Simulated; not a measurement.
Two inputs for CaP2H2O7

Cell: an entry of the Crystallography Open Database (COD), its atoms then relaxed with PBE in this cell.

Space group C2/c (No. 15); a = 7.3276, b = 8.1282, c = 9.7632 Å, β = 101.24°.

| site | Wyckoff | site symmetry | x | y | z |
| --- | --- | --- | --- | --- | --- |
| Ca | 4a | -1 | 0.0000 | 0.0000 | 0.0000 |
| H | 8f | 1 | 0.2879 | 0.2054 | 0.3484 |
| P | 8f | 1 | 0.6647 | 0.8862 | 0.1889 |
| O11 | 8f | 1 | 0.7570 | 0.0247 | 0.1236 |
| O15 | 8f | 1 | 0.8087 | 0.8267 | 0.3249 |
| O19 | 8f | 1 | 0.5909 | 0.7425 | 0.0999 |
| O23 | 4e | 2 | 0.5000 | 0.9771 | 0.2500 |

One atom of each set is listed; the run and its k-mesh use a cell of 24 atoms with edges of 5.47, 5.47, 9.76 Å.

Reference run. The numbers come from a DFT calculation (PBE, plane waves and PAW, scalar-relativistic, 420 eV cutoff, Γ-centred 5×5×3 k-points, Fermi–Dirac smearing 0.02 eV).

Question: The input is changed as follows: `basis.ecutwfc`: not typed → 30; `scf.max_iter`: not typed → 80. What happens to V_zz (10²¹ V/m²) and η?

Answer: 

```tsv
site	V_zz reference	η reference	V_zz changed	η changed
Ca	-3.31	0.96	2.08	0.40
H	2.09	0.13	17.96	0.03
P	-5.44	0.80	4.33	0.58
O11	8.68	0.39	3.39	0.37
O15	10.75	0.98	2.65	0.91
O19	8.46	0.04	4.46	0.04
O23	12.69	0.54	4.05	0.38
```

The largest change of V_zz is on H, from 2.09 to 17.96. Where |V_zz| stays above 0.1, η moves most on Ca, from 0.96 to 0.40. V_zz changes sign on P (same axis), Ca (same axis). At these positions, which the reference run relaxed to, the changed run has forces up to 109.5 eV/Å, so its atoms aren't at their own equilibrium. Its pressure is -496 GPa, against 2 GPa in the reference run. The gap closes in the changed run, so its gradients also hang on the k-mesh and the smearing. New warnings: cutoff below recommended. The changed input holds a cutoff far too low, so its numbers aren't properties of the crystal.

On the reference run: The entry's hydrogen positions were far off; the other atoms hardly move on relaxation.

Time and hardware: of two timed runs behind this (inputs of 24 atoms), the shorter took 3.4 s of wall time and the longer 2.9 min, on one thread of Intel Xeon 6975P-C (Granite Rapids). Launch command: `dft run input.yaml --threads 1 --pin off --max-ram 3072MiB --backend cpu --events-out ev --progress --plain --runs-dir out`. The hosts were shared with other jobs. The program was a development build.
